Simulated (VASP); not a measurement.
Write the native input for VASP 6.6.1 that does the following.

```
Task                   : electric field gradients
Functional             : PBE
Potentials or basis    : VASP PAW PBE potentials, release 64 (Lu, H)
Cutoff                 : 520 eV
k mesh                 : 9 × 9 × 9
Occupations            : fermi-dirac, width 0.01 eV
Spin                   : no spin polarisation
Dipole correction      : no
Further INCAR settings : ALGO = Normal; EDIFF = 1e-08; NBANDS = 20
```

The structure of LuH2 lies in POSCAR:

```
LuH2
1.0
    0.0000000000      2.5165000000      2.5165000000
    2.5165000000      0.0000000000      2.5165000000
    2.5165000000      2.5165000000      0.0000000000
Lu H
1 2
Direct
    0.0000000000      0.0000000000      0.0000000000
    0.2500000000      0.2500000000      0.2500000000
    0.7500000000      0.7500000000      0.7500000000
```

One way to write it, as run:

INCAR

```
SYSTEM = LuH2
PREC = Accurate
ENCUT = 520
EDIFF = 1E-8
ISMEAR = -1
SIGMA = 0.01
LREAL = .FALSE.
LASPH = .TRUE.
NELM = 100
ALGO = Normal
ISIF = 2
LWAVE = .FALSE.
LCHARG = .FALSE.
GGA = PE
LEFG = .TRUE.
NBANDS = 20
```

KPOINTS

```
Automatic mesh
0
G
  9 9 9
  0 0 0
```

Potentials or basis: VASP PAW PBE potentials, release 64 (Lu, H).

Run with:

```console
$ cat potpaw_PBE.64/Lu/POTCAR potpaw_PBE.64/H/POTCAR > POTCAR
$ mpirun -np 1 vasp_std > vasp.out
```

Results of the run:

The pressure is -0.4 GPa and the band gap on the k mesh is none (metal or under the smearing width).

It took 49 s on 1 thread of Intel(R) Xeon(R) Platinum 8375C CPU @ 2.90GHz (Ice Lake), with other jobs on the host, peak memory 0.17 GiB.
